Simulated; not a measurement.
Run this with the DFT code, driven from Python and show what comes out.

The script, `nbc_zeeman.py`:
```python
'''Response of the spins of NbC to a Zeeman field.'''

import warnings

import dft as az
import numpy as np

warnings.simplefilter('ignore', az.DeckWarning)

lattice = az.Lattice.of(
    [3.136174, 0.0, 0.0],
    [-1.568087, 2.716006, 0.0],
    [0.0, 0.0, 5.366184],
)
sites = [
    ('Nb', [2 / 3, 1 / 3, 0.75]),
    ('Nb', [1 / 3, 2 / 3, 0.25]),
    ('C', [0.0, 0.0, 0.0]),
    ('C', [0.0, 0.0, 0.5]),
]
crystal = az.Crystal(lattice=lattice)
for symbol, position in sites:
    crystal = crystal.atom(symbol, position)

setup = crystal.calculation()
setup = setup.functional('LDA')
setup = setup.basis(24 * az.Ry).accuracy('low')
setup = setup.kpoints(mesh=(7, 7, 4))
setup = setup.occupations('cold')
setup = setup.mixing('anderson').spin('collinear')
# the field acts on the spins alone; such large fields lift the response over the noise
rows = []
for tesla in [0, 100, 200, 400]:
    r = (setup.magnetic_field(tesla) if tesla else setup).run(threads=1).report
    rows.append((tesla, r['magnetization_mub'], r['free_energy_ev'], r['components'].get('e_zeeman', 0.0)))
lines = [','.join(['B (T)', 'moment muB', 'F eV', 'Zeeman term eV'])] + [','.join(f'{v:.4f}' if isinstance(v, float) else str(v) for v in row) for row in rows]
print('\n'.join(lines))
with open('zeeman.csv', 'w') as handle:
    handle.write('\n'.join(lines) + '\n')
slope = np.polyfit([row[0] for row in rows], [row[1] for row in rows], 1)[0]
print(f'dM/dB = {1000 * slope:.4f} muB per 1000 T per cell')
```

```console
$ python nbc_zeeman.py
RunWarning: this spin-polarised run has no starting moment large enough to seed its density, so its SCF can try parallel moments of its own, which can die out, and starts no order whose moments cancel. Behind that start scf.lower_state_search: light tries no other order and makes no probe for moments, and off searches nothing, so another order or size of moments can lie lower. To look for one, give starting moments (crystal.atoms[].spin, magnetization.per_species, [...]
B (T),moment muB,F eV,Zeeman term eV
0,0.0000,-9373.0140,0.0000
100,0.0099,-9373.0141,-0.0001
200,0.0198,-9373.0141,-0.0002
400,0.0394,-9373.0145,-0.0009
dM/dB = 0.0986 muB per 1000 T per cell
```
(Warnings from the package without file and line, shortened.)

Reading the output:
- The settings weren't tested for convergence.
- The cutoff lies under the one recommended for these potentials.
- For a metal this k-point mesh is coarse: on a finer one energies can move by several to tens of meV an atom and pressures by half a GPa or more, differences at one mesh by less.
- This cell is a computed structure, which may not be the phase found in nature.
- Orbital magnetism is left out. The response of a metal hangs strongly on mesh and smearing, and a straight-line fit holds only where the moment is linear in the field.
- The script silences the warnings on its input, which a real study should read.
- Run time: 12 s on 1 thread of Arm Neoverse V2 (shared host), peak memory 0.36 GiB.

(Lines on the test bed's own set-up are left out of the output.)
